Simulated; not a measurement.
Runs of the program on CaNi2. It takes space group Fd-3m (No. 227, cubic). The conventional cell has a = 7.125 Å, b = 7.125 Å, c = 7.125 Å, α = 90.00°, β = 90.00°, γ = 90.00°. Around Ni (site symmetry -3m) lie 6 Ni at 2.52 Å. Around Ca (site symmetry -43m) lie 12 Ni at 2.95 Å and 4 Ca at 3.09 Å. The cell is a database's computed one.

| task | level | cell | smearing | gap on the mesh (eV) | pressure (GPa) | moment (μB) | relaxed volume (Å³/atom) |
| --- | --- | --- | --- | --- | --- | --- | --- |
| single point | PBE | as given | gaussian 0.013 eV | none | 3.0 | 0.60 | - |
| relaxation of cell and atoms | RPBE | relaxed | fermi-dirac 0.05 eV | - | 0.0 | 0.00 | (a) |
| single point | PBE | as given | gaussian 0.014 eV | none | 3.0 | 0.60 | - |
| relaxation of cell and atoms | PBEsol+D4 | relaxed | fermi-dirac 0.05 eV | - | 0.0 | 0.00 | (b) |
| relaxation of cell and atoms | revPBE+D3(BJ) | relaxed | fermi-dirac 0.05 eV | none | 0.0 | 0.00 | 14.58 |
| relaxation of cell and atoms | RPBE+D4 | relaxed | fermi-dirac 0.05 eV | - | 0.0 | 0.00 | 15.24 |
| relaxation of cell and atoms | revPBE | relaxed | fermi-dirac 0.05 eV | none | 0.0 | 0.00 | 16.00 |
| relaxation of cell and atoms | PBE+D4 | relaxed | fermi-dirac 0.05 eV | - | 0.0 | 0.00 | 15.06 |

Alike in all rows: potentials or basis built-in PAW; spin collinear, ferromagnetic start; k mesh 7 × 7 × 7; cutoff (eV) 420.

Fill in the values left out.

(a) 16.17; (b) 14.45.

Caveats: the plane-wave basis is chosen anew once the cell has moved, so the energies of steps on either side of that aren't comparable (some runs); the starting moments weren't kept (some runs); the PAW data sets come from PBE, with cores solved anew for the run's functional, which leaves a small shift of forces and pressure (some runs); pairwise dispersion overbinds metals, which lowers pressure and volume (some runs).

A gap of «none» marks a metal or a gap under the smearing width.

Wall time of the runs with 6 atoms in the input: PBE single point (2 runs), 23 s each; PBE+D4 cell relaxation, 68 s; revPBE+D3(BJ) cell relaxation, 79 s; RPBE+D4 cell relaxation, 80 s; PBEsol+D4 cell relaxation, 87 s; RPBE cell relaxation, 1.7 min; revPBE cell relaxation, 1.7 min. They ran on 2 threads of Intel Xeon at 2.5 GHz (Skylake/Cascade Lake). The times give a sense of scale, and aren't a controlled comparison. The hosts were shared, so the times are rough. The program was a development build.
